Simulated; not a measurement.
Something may be wrong with this calculation of CaMn2As2.

File input.yaml:

```yaml
crystal:
  lattice:
    - [4.0003377127, 0.0, 0.0]
    - [-2.0001688564, 3.4643940829, 0.0]
    - [0.0, 0.0, 6.995535]
  atoms:
    - { symbol: As, position: [0.3333333333, 0.6666666667, 0.270901] }
    - { symbol: As, position: [0.6666666667, 0.3333333333, 0.729099] }
    - { symbol: Mn, position: [0.6666666667, 0.3333333333, 0.384131], spin: 4.0 }
    - { symbol: Mn, position: [0.3333333333, 0.6666666667, 0.615869], spin: 4.0 }
    - { symbol: Ca, position: [0.0, 0.0, 0.0] }
hamiltonian:
  xc: pbesol
  pseudopotentials: { kind: paw }
magnetization:
  spin_polarized: true
kpoints:
  mp_grid: { grid: [8, 8, 4] }
scf:
  occupations: { method: fermi_dirac, width: 0.05 }
  max_iter: 1
output:
  forces: true
  stress: true
  eigenvalues: true
relax:
  f_tol: 0.01
  max_steps: 40
  cell: { stress_tol: 0.05 }
```

Potentials or basis: built-in PAW.

Command:

```sh
$ dft run input.yaml --threads 2 --pin off --max-ram 5632MiB --backend cpu --events-out ev --progress --plain --runs-dir out
```

Output:

```text
[... 36 lines left out ...]
```

Question: How did it end, and where is the flaw?

Answer: No converged result was reached. The input holds a flaw that was put in on purpose: too few SCF iterations.

A sound run on the same cell differs in these lines of the main input:
```diff
@@ -21 +20,0 @@
-  max_iter: 1
```

Timing: one of the runs behind this (5 atoms in its input, one SCF iteration), lasted 8.1 s of wall time on 2 threads of Arm Neoverse N1, with a peak memory of 0.51 GiB. The host was shared, and the program was a development build.
